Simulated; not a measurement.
Runs of the program on TiAs. The structure is hexagonal, space group P6_3/mmc (No. 194). Conventional cell: a = 3.680 Å, b = 3.680 Å, c = 6.024 Å, α = 90.00°, β = 90.00°, γ = 120.00°. Around As (site symmetry -6m2) lie 6 Ti at 2.60 Å. Ti (site symmetry -3m) is surrounded by 6 As at 2.60 Å. The cell is a database's computed one.

```tsv
level	gap on the mesh (eV)	pressure (GPa)	relaxed volume (Å³/atom)
r2SCAN+rVV10	none	0.0	17.47
r2SCAN+D4	none	0.0	17.48
r2SCAN+D3(BJ)	none	0.0	(b)
r2SCAN+D3(BJ)-ATM	none	0.0	17.40
r2SCAN	none	0.0	(a)
```

Alike in all rows: task relaxation of cell and atoms; potentials or basis built-in PAW; no spin polarisation; cell relaxed; k mesh 8 × 8 × 5; cutoff (eV) 500; smearing fermi-dirac 0.05 eV.

Estimate the missing entries.

(a) 17.62; (b) 17.28.

Caveats: the plane-wave basis is chosen anew once the cell has moved, so the energies of steps on either side of that aren't comparable; the PAW data sets come from PBE, with cores solved anew for the run's functional, which leaves a small shift of forces and pressure; pairwise dispersion overbinds metals, which lowers pressure and volume (some runs); the dispersion damping was fitted for another functional or another form of the correction (some runs).

A k mesh can miss the band edges, and the runs leave out spin-orbit coupling on As.

A gap of «none» marks a metal or a gap under the smearing width.

Time and hardware: 5 timed runs behind this (inputs of 4 atoms) took 5.9 to 13 s of wall time each (median 7.5 s), on 2 threads of AMD EPYC 9R45 (Zen 5). Of these: r2SCAN cell relaxation, 5.9 s; r2SCAN+D3(BJ) cell relaxation, 7.5 s; r2SCAN+D4 cell relaxation, 7.8 s. Each time covers all that its run computed. The hosts were shared, so the times are rough. The program was a development build.
